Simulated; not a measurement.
**ZrS2: one contact scaled**

One table from this session's results is given with a row withheld; the runs are named, their logs left out.

Program: an electronic-structure code. Level of theory: DFT PBE, with the methods named in each step. These are calculated values, not measurements.

## The starting structure

It takes space group P-3m1 (No. 164, trigonal). The conventional cell has a = 3.691 Å, b = 3.691 Å, c = 6.041 Å, α = 90.00°, β = 90.00°, γ = 120.00°. Zr (site symmetry -3m) has 6 S at 2.57 Å as nearest neighbours. S (site symmetry 3m) is surrounded by 3 Zr at 2.57 Å.

Structure file:

```cif
data_structure
_symmetry_space_group_name_H-M 'P 1'
_symmetry_Int_Tables_number 1
_cell_length_a 3.6914
_cell_length_b 3.6914
_cell_length_c 6.0411
_cell_angle_alpha 90.000
_cell_angle_beta 90.000
_cell_angle_gamma 120.000
_cell_volume 71.29
loop_
_atom_site_label
_atom_site_type_symbol
_atom_site_fract_x
_atom_site_fract_y
_atom_site_fract_z
_atom_site_occupancy
Zr1 Zr 0.00000 0.00000 0.00000 1
S1 S 0.66667 0.33333 0.76209 1
S2 S 0.33333 0.66667 0.23791 1
```

Atoms are numbered in the order of the input: Zr1, S2, S3.

The first run:

Contents of input.yaml:

```yaml
crystal:
  lattice:
    - [3.6913825498, 0.0, 0.0]
    - [-1.8456912749, 3.1968310632, 0.0]
    - [0.0, 0.0, 6.04107701]
  atoms:
    - { symbol: Zr, position: [0.0, 0.0, 0.0] }
    - { symbol: S, position: [0.6666666667, 0.3333333333, 0.76209003] }
    - { symbol: S, position: [0.3333333333, 0.6666666667, 0.23790997] }
kpoints:
  mp_grid: { grid: [7, 7, 4] }
scf:
  occupations: { method: fermi_dirac, width: 0.03 }
hamiltonian:
  xc: pbe
  pseudopotentials: { kind: all_electron, lapw: { basis_error: 0.001 } }
output:
  forces: true
  stress: true
  eigenvalues: true
  populations: true
```

On the command line:

```console
$ dft run input.yaml --threads 1 --pin off --max-ram 3072MiB --backend cpu --events-out ev --progress --plain --runs-dir out
```

Steps of the session up to this table: The bond as given, LAPW; Shortest bond scaled by 1, norm-conserving; Shortest bond scaled by 1.1, LAPW; Shortest bond scaled by 0.88, LAPW; Shortest bond scaled by 0.88, norm-conserving; Shortest bond scaled by 0.76, LAPW; Shortest bond scaled by 0.7, LAPW; Shortest bond scaled by 0.7, norm-conserving.

One table of the session follows, with a row left open; its other results are not shown here.

```
             method  length (Å)  F from the given length (eV/cell)  force along the bond (eV/Å)  pressure (GPa)  gap on the k mesh (eV)  largest force (eV/Å)
               LAPW       1.799                                  ?                            ?               ?                       ?                     ?
               LAPW       1.954                              2.710                       13.857           19.68                    0.77                14.021
               LAPW       2.262                              0.380                        3.168            5.28                    1.05                 3.319
               LAPW       2.571                              0.000                        0.012            0.52                    1.09                 0.044
               LAPW       2.828                              0.117                       -0.874           -0.31                    1.07                 1.439
                PAW       1.799                              5.658                       25.323           33.50                    0.56                25.514
                PAW       1.954                              2.711                       13.875           19.68                    0.77                14.039
                PAW       2.262                              0.380                        3.167            5.26                    1.05                 3.318
                PAW       2.571                              0.000                        0.012            0.50                    1.09                 0.042
                PAW       2.828                              0.117                       -0.874           -0.33                    1.07                 1.439
PAW (cutoff 800 eV)       1.799                                  –                       25.316           33.49                    0.56                25.507
    norm-conserving       1.799                              5.647                       25.225           33.33                    0.56                25.418
    norm-conserving       2.262                              0.380                        3.167            5.24                    1.05                 3.319
    norm-conserving       2.571                              0.000                        0.011            0.48                    1.09                 0.040
```

Q: Estimate the row for LAPW, 1.799 from the others.

**Answer.** F from the given length (eV/cell): 5.652; force along the bond (eV/Å): 25.266; pressure (GPa): 33.45; gap on the k mesh (eV): 0.56; largest force (eV/Å): 25.457.

To keep in mind: Warnings in the runs' records: gradients without spin orbit.

Timing: 14 timed runs behind this (inputs of 3 atoms) took 3.8 s to 2.6 min of wall time each (median 16 s), on one thread of Arm Neoverse V1. The hosts were shared, so the times are rough. The program was a development build.
